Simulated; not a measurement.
Crystal: InTe.

```
Te In
1.0
     3.88236    0.00000    0.00000
     0.00000    3.88236    0.00000
     0.00000    0.00000    3.88236
Te In
1 1
Direct
  0.50000 0.50000 0.50000
  0.00000 0.00000 0.00000
```

The cell comes from a database or a generator and needn't be the stable form of this composition.

Base run:

```yaml
Program: an electronic-structure code
Functional: PBEsol
Potentials_or_basis: built-in PAW
Cutoff: "420 eV (not typed: the program's choice for these potentials)"
k_mesh: 5 × 5 × 5
Occupations: fermi-dirac, width 0.05 eV
Spin: spin-orbit coupling, no magnetisation
```

Its results: band gap on the k mesh none (metal or under the smearing width); pressure -1.5 GPa.

Task: The run is repeated on the same cell with these changes: functional from PBEsol to PBE. What comes out?

Result: Band gap on the k mesh none (metal or under the smearing width); pressure 1.2 GPa.

PBE binds less tightly than PBEsol, so the same cell stands under more pressure.

Caveats: the PAW data sets come from PBE, with cores solved anew for the run's functional, which leaves a small shift of forces and pressure (some runs).

Wall times with 2 atoms in the input: PBE band structure with spin-orbit coupling, 20 s; PBEsol band structure with spin-orbit coupling, 33 s. They ran on 2 threads of Intel Xeon at 2.5 GHz (Skylake/Cascade Lake). Each time covers all that its run computed. The hosts were shared with other jobs. The program was a development build.
